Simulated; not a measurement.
## Te2W — field gradients at the nuclei

The cell is a computed structure from the Materials Project (it need not be an observed phase), atoms as given.

Space group Pmn2_1 (No. 31); a = 3.5186, b = 6.3023, c = 15.0058 Å.

```csv
site,Wyckoff,site symmetry,x,y,z
Te1,2a,m..,0.5000,0.7958,0.9102
Te3,2a,m..,0.5000,0.6973,0.3692
Te5,2a,m..,0.0000,0.8577,0.6459
Te7,2a,m..,0.0000,0.6480,0.1048
W9,2a,m..,0.5000,0.9560,0.5147
W11,2a,m..,0.5000,0.3996,0.0003
```

One atom of each set is listed.

Level of theory: DFT, PBE, plane waves and PAW (field gradients read without the response of the frozen cores, which leaves them typically 4 to 6 % off), scalar-relativistic, 420 eV cutoff, Γ-centred 9×5×3 k-points, Fermi–Dirac smearing 0.05 eV.

V_zz is the principal component of the electric field gradient with the largest magnitude, η = (V_xx − V_yy)/V_zz and C_Q = eQV_zz/h.

Problem. Give the quadrupolar parameters of the distinct sites.

Solution. 

| site | atoms | first shell | V_zz (10²¹ V/m²) | η | C_Q (MHz) |
| --- | --- | --- | --- | --- | --- |
| Te1 | 2 | 3 W at 2.83–2.84 Å | -23.3 | 0.84 | – |
| Te3 | 2 | 3 W at 2.71–2.72 Å | -12.02 | 0.88 | – |
| Te5 | 2 | 3 W at 2.71–2.72 Å | -12.27 | 0.84 | – |
| Te7 | 2 | 3 W at 2.83–2.84 Å | -23.4 | 0.84 | – |
| W9 | 2 | 6 Te at 2.71–2.84 Å, 2 W at 2.86 Å | -14.41 | 0.95 | – |
| W11 | 2 | 6 Te at 2.71–2.84 Å, 2 W at 2.86 Å | -14.59 | 0.95 | – |

Te, W have no stable isotope with a ground-state quadrupole moment in the table, so no C_Q is given.

The largest force is 0.3 eV/Å, so the atoms aren't at the calculated equilibrium and relaxing them would move these values. With no gap above 0.1 eV, as in a metal, the gradients converge slowly in k; expect changes of a tenth or more on a denser mesh. Without spin–orbit coupling the gradients at and beside Te and W can be off by some per cent, at some sites by more. Where η is near 1 the sign of V_zz means little.

Timing: the run behind this (12 atoms in its input) took 46 s (wall time) on one thread of AMD EPYC 9R45 (Zen 5), with a peak memory of 1.1 GiB. Launch command: `dft run input.yaml --threads 1 --pin off --max-ram 3072MiB --backend cpu --events-out ev --progress --plain --runs-dir out`. The host was shared, so the time is rough. The program was a development build.
